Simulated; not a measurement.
# Ta2O5 and a variant

Base: a COD entry, ions relaxed with PBE at fixed cell.

```yaml
crystal:
  lattice:
    - [3.67700, 0.00000, 0.00000]
    - [0.00000, 6.21700, 0.00000]
    - [0.00000, 0.00000, 7.79400]
  atoms:
    - { symbol: Ta, position: [0.50000, 0.50000, 0.50000] }
    - { symbol: Ta, position: [0.50000, 0.50000, 0.00000] }
    - { symbol: Ta, position: [0.00000, 0.00000, 0.50000] }
    - { symbol: Ta, position: [0.00000, 0.00000, 0.00000] }
    - { symbol: O, position: [0.99858, 0.67797, 0.50000] }
    - { symbol: O, position: [0.00142, 0.32203, 0.50000] }
    - { symbol: O, position: [0.00142, 0.67797, 0.00000] }
    - { symbol: O, position: [0.99858, 0.32203, 0.00000] }
    - { symbol: O, position: [0.50000, 0.50000, 0.75000] }
    - { symbol: O, position: [0.50000, 0.50000, 0.25000] }
    - { symbol: O, position: [0.50000, 0.00000, 0.50000] }
    - { symbol: O, position: [0.50000, 0.00000, 0.00000] }
    - { symbol: O, position: [0.00000, 0.00000, 0.75000] }
    - { symbol: O, position: [0.00000, 0.00000, 0.25000] }
```

Atoms are numbered from 1 in the order listed; like atoms form one site, named after its first atom.

Computed with an electronic-structure code: DFT, PBE, plane waves and PAW, scalar-relativistic, 420 eV cutoff, Γ-centred 7×4×3 k-points, Fermi–Dirac smearing 0.02 eV.

Gradients in 10²¹ V/m²:

| site | atoms | V_zz base | η base | V_zz variant | η variant |
| --- | --- | --- | --- | --- | --- |
| Ta1 | 1, 2 | 72.4 | 0.74 | 66.8 | 0.55 |
| Ta3 | 3, 4 | 47.9 | 0.96 | -52.5 | 0.60 |
| O5 | 5, 6, 7, 8 | 6.30 | 0.53 | 6.19 | 0.50 |
| O9 | 9, 10 | -2.66 | 0.76 | -3.21 | 0.19 |
| O11 | 11, 12 | 6.99 | 0.05 | 6.80 | 0.09 |
| O13 | 13, 14 | -2.36 | 0.22 | -2.87 | 0.35 |

Q: Which change was made?
A. z compressed by 1 %, ions relaxed
B. volume scaled by 0.98, ions relaxed
C. z stretched by 2 %, ions relaxed
D. volume scaled by 1.06, ions relaxed

A: C. The largest change of V_zz along a kept axis is on Ta1, from 72.4 to 66.8. The whole tensor moves most on Ta3, by 11.61 along its most changed direction. In per cent, |V_zz| changes by -8 on Ta, -3 to +22 on O (all sites that start above 0.5, bar those whose gradient vanishes or changes sign or whose main axis turns by over 40°). Where |V_zz| stays above 0.1 and the axes keep their order, η moves most on O9, from 0.76 to 0.19. On O13 V_xx and V_yy change places (or their axes turn by over 50°), so the two values of η hide a larger change. On Ta3 the largest principal value lies along another axis in the second run, so the two V_zz can't be compared directly.

This high-symmetry form of Ta2O5 is unstable when cold, to bending of the straight metal–oxygen–metal chains of this idealised model. The symmetry of the cell holds that distortion back, wholly or in part, and it would change the field gradients, the more the larger the distortion. Without spin–orbit coupling the gradients at and beside Ta can be off by some per cent, at some sites by more. With these PAW files V_zz is typically within 2 to 3 % of all-electron values, but misses above 10 % occur on Ta.
For the base: At this cell the PBE pressure is 8 GPa (principal stresses up to 16 GPa in size), so it isn't the equilibrium cell of PBE. The entry's cell may itself be off. With a gap of 0.4 eV on this mesh, the gradients can still move by some per cent as the k-mesh gets denser.
For the variant: With a gap of 0.3 eV on this mesh, the gradients can still move by some per cent as the k-mesh gets denser.

Time and hardware: 5 timed runs behind this (inputs of 14 atoms) needed 11 to 17 s of wall time each (median 13 s), on 4 threads of Arm Neoverse V1. Launch command: `dft run input.yaml --threads 4 --pin off --max-ram 8192MiB --backend cpu --events-out ev --progress --plain --runs-dir out`. The hosts were shared with other jobs. The program was a development build.
